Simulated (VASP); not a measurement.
# TaCo3 under changes of volume

One of the cells (12.605 Å³/atom); the others are scaled copies at fixed shape and fractional positions:

```
CELL_PARAMETERS angstrom
3.69431 0.00000 0.00000
0.00000 3.69431 0.00000
0.00000 0.00000 3.69431
ATOMIC_POSITIONS crystal
Ta 0.00000 0.00000 0.00000
Co 0.50000 0.50000 0.00000
Co 0.50000 0.00000 0.50000
Co 0.00000 0.50000 0.50000
```

* Program: VASP 6.6.1
* Functional: r2SCAN
* Potentials or basis: VASP PAW PBE potentials, release 64 (Ta_pv, Co)
* Cutoff: 520 eV
* k mesh: 7 × 7 × 7
* Occupations: fermi-dirac, width 0.05 eV
* Spin: collinear spin, ferromagnetic start
* Starting moments: [0.0, 2.0, 2.0, 2.0] μB

| volume (Å³/atom) | energy over the lowest point (meV/atom) | pressure (GPa) | moment (μB per cell) |
| --- | --- | --- | --- |
| 11.616 | ? | ? | ? |
| 11.863 | 0.00 | 0.1 | 1.80 |
| 12.111 | 3.70 | -4.8 | 1.80 |
| 12.605 | 31.73 | -13.1 | 1.81 |
| 12.852 | 54.52 | -16.5 | 1.82 |
| 13.099 | 82.31 | -19.6 | 1.83 |

Question: What does the run at 11.616 Å³/atom give?

Answer: Energy over the lowest point 4.38 meV/atom; pressure 5.6 GPa; moment 1.79 μB per cell.

Worked out: A Birch-Murnaghan fit of order 3 (a polynomial in V^(-2/3)) to the other rows has its minimum at 11.87 Å³/atom with B0 = V·E''(V) = 250 GPa and B' = 4.8. It gives 4.38 meV/atom at 11.616 Å³/atom, against the run's 4.38, and -dE/dV = 5.7 GPa, against 5.6. A straight line through the other rows of the moment, of slope 0.0245 μB per Å³/atom, extrapolates to 1.79 μB, against the run's 1.79.

Energies are extrapolated to zero smearing.

Caveats: the PAW data sets were made with another functional, which shifts forces and pressure a little.

Timing: 6 timed runs behind this (r2SCAN equation of state; inputs of 4 atoms) took 2.9 to 3.7 min of wall time each (median 3.4 min), on one MPI rank of Intel Xeon Platinum 8259CL (Skylake/Cascade Lake). Launch command: `mpirun -np 1 vasp_std > vasp.out`. The hosts were shared, so the times are rough.
